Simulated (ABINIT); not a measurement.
Crystal: AgAu.

```xyz
2
Lattice="2.9352 0.0000 0.0000 -1.4676 2.5419 0.0000 0.0000 0.0000 4.6969" Properties=species:S:1:pos:R:3 pbc="T T T"
Au    1.4676    0.8473    0.0000
Ag    0.0000    0.0000    2.3485
```

The cell comes from a database or a generator and needn't be the stable form of this composition.

Base run:

* Program: ABINIT 10.8.3 (patched build)
* Functional: LDA
* Potentials or basis: PseudoDojo NC SR LDA v0.4.1 standard
* Cutoff: 1088 eV
* k mesh: 8 × 8 × 4
* Occupations: fermi-dirac, width 0.05 eV
* Spin: no spin polarisation

Its results: pressure -9.5 GPa.

Problem. The run is repeated on the same cell with these changes: k mesh from 8 × 8 × 4 to 16 × 16 × 10, shifted; occupations from fermi-dirac, width 0.05 eV to cold (ABINIT), width 0.2 eV. What comes out?

Solution. Pressure -9.9 GPa.

Not every run made on this cell is shown here.

Cost: of two timed runs behind this (inputs of 2 atoms), the shorter needed 18 s of wall time and the longer 3.7 min, on 4 MPI ranks of Arm Neoverse V1. For example: LDA single point, 18 s. The hosts were shared, so the times are rough.
